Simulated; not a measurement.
Two inputs for KAuF4

This input was run with an electronic-structure code:

```yaml
crystal:
  lattice:
    - [-2.995, 2.995, 5.69]
    - [2.995, -2.995, 5.69]
    - [2.995, 2.995, -5.69]
  atoms:
    - { symbol: K, position: [0.25, 0.25, 0.0] }
    - { symbol: K, position: [0.75, 0.75, 0.0] }
    - { symbol: Au, position: [0.5, 0.0, 0.5] }
    - { symbol: Au, position: [0.0, 0.5, 0.5] }
    - { symbol: F, position: [0.785, 0.285, 0.834] }
    - { symbol: F, position: [0.285, 0.451, 0.5] }
    - { symbol: F, position: [0.451, 0.951, 0.166] }
    - { symbol: F, position: [0.951, 0.785, 0.5] }
    - { symbol: F, position: [0.715, 0.549, 0.5] }
    - { symbol: F, position: [0.215, 0.715, 0.166] }
    - { symbol: F, position: [0.049, 0.215, 0.5] }
    - { symbol: F, position: [0.549, 0.049, 0.834] }
kpoints:
  mp_grid: { grid: [5, 5, 5] }
scf:
  occupations: { method: fermi_dirac, width: 0.02 }
hamiltonian:
  xc: pbe
  pseudopotentials: { kind: paw }
output:
  forces: true
  stress: true
  populations: true
  efg:
    quadrupole_moments_barn: { K: 0.0603, Au: 0.547 }
    contact_densities: true
total_charge: 1
```

```sh
dft run input.yaml --threads 1 --pin off --max-ram 2560MiB --backend cpu --events-out ev --progress --plain --runs-dir out
```

It converged. Of its output the block on the nuclei alone is shown, without the SCF iterations, energies, forces and stress (one atom of each set):

```
--- PAW observables at the nuclei: V_zz in 10²¹ V/m², potentials from the cell's mean, atoms counted from 1 ---
  atom   1  K  V_zz =    -0.024974   η = 0.0000   by run symmetry: allowed   C_q = -0.0364 MHz
            electrostatic potential = -2066.251973 V   contact ρ = 34766.111294 e/Å³
  atom   3  Au V_zz =   -40.010953   η = 0.0315   by run symmetry: allowed   C_q = -529.2009 MHz
            electrostatic potential = -16441.299734 V   contact ρ = 13078528.417446 e/Å³
  atom   5  F  V_zz =   +22.350027   η = 0.2359   by run symmetry: allowed
            electrostatic potential = -735.507311 V   contact ρ = 3129.480040 e/Å³
```

Task: Can these gradients be trusted, and how do they compare with a run on standard settings?

Result: Only as results of these settings. Against the standard input the change is `total_charge`: not typed → 1. A site carries the number of its first atom; V_zz in 10²¹ V/m².

```
site  V_zz standard  η standard  V_zz here  η here
   K          0.048        0.00     -0.025    0.00
  Au          -30.8        0.12      -40.0    0.03
   F           22.7        0.04       22.4    0.24
```

The largest change of V_zz is on Au, from -30.8 to -40.0. In per cent, |V_zz| changes by +30 on Au, -2 on F (all sites that start above 2). Where |V_zz| stays above 0.1, η moves most on F, from 0.04 to 0.24. V_zz changes sign on K (same axis). The changed cell holds a charge of +1 on a uniform background, so it isn't the neutral crystal. It has an odd number of electrons and no spin polarisation, so the extra carrier is shared by both spins and spread out, where a real one carries spin and can localise. At these positions the changed run has forces up to 0.6 eV/Å, so its atoms aren't at their own equilibrium. The gap no longer holds the Fermi energy in the changed run, so its gradients also hang on the k-mesh and the smearing. SCF iterations: 7 and 9.

On the reference run: The values hang on the deposited positions: relaxing the atoms moves V_zz on K from 0.048 to 0.20. Spin–orbit coupling is left out, which by the program's warning shifts gradients at and beside heavy atoms such as Au by some per cent, and by up to a factor of two.

Time and hardware: 3 timed runs behind this (inputs of 12 atoms) took 9.8 to 20 s of wall time each, on one thread of Intel Xeon 6975P-C (Granite Rapids). The hosts were shared, and the program was a development build.
